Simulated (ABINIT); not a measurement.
Runs of ABINIT 10.8.3 (patched build) on CSO. Symmetry: Cm, No. 8, monoclinic system. Conventional cell: a = 5.201 Å, b = 7.256 Å, c = 4.245 Å, α = 90.00°, β = 102.67°, γ = 90.00°. S (site symmetry m) has 1 C at 1.56 Å as nearest neighbours. Around O (site symmetry m) lie 1 C at 1.18 Å. Around C (site symmetry m) lie 1 O at 1.18 Å. The cell comes from a database or a generator and needn't be the stable form of this composition.

```tsv
task	level	potentials or basis	cell	k mesh	cutoff (eV)	cell freedom (optcell)	cutoff smearing ecutsm (Ha)	optimiser (ionmov)	force stop (Ha/bohr)	fine-grid cutoff	gap on the mesh (eV)	pressure (GPa)	largest force (eV/Å)
relaxation of cell and atoms	LDA	JTH PAW LDA v2.0	relaxed	7 × 7 × 7	626	2	0.5	2	5e-05	1224.51 eV	4.28	0.0	-
band structure	TB-mBJ	JTH PAW LDA v2.0	as given	6 × 6 × 6	762	-	-	-	-	1360.57 eV	(a)	-	-
band structure	LDA	JTH PAW LDA v2.0	as given	7 × 7 × 7	626	-	-	-	-	1224.51 eV	(b)	(c)	1.33
single point	PBEsol	PseudoDojo NC SR PBEsol v0.4.1 standard	as given	7 × 7 × 7	1143	-	-	-	-	-	4.90	-0.7	1.08
```

Alike in all rows: no spin polarisation; smearing fermi-dirac 0.05 eV.

Question: Estimate the missing entries.

Answer: (a) 5.83; (b) 4.76; (c) -2.3.

Caveats: the atomic spheres overlap (some runs); an odd mesh through Γ misses points on the zone boundary, where band edges often lie (some runs); forces of over 1 eV/Å show positions far from the minimum, so gaps and moduli don't describe the material at rest (some runs); the constant c of TB-mBJ comes from the pseudo density here, which moves gaps by up to 0.3 eV between sets of potentials (some runs); the PAW data sets were made with another functional, which shifts forces and pressure a little (some runs).

Not every run made on this cell is shown here.

Wall times with 3 atoms in the input: LDA band structure, 47 s; PBEsol single point, 76 s; TB-mBJ band structure, 6.3 min; LDA cell relaxation, 13 min. They ran on 4 MPI ranks of Arm Neoverse V2 or Intel Xeon Platinum 8488C (Sapphire Rapids). Launch command: `mpirun --bind-to none -np 4 abinit run.abi > log 2>&1`. The times give a sense of scale, and aren't a controlled comparison. The hosts were shared, so the times are rough.
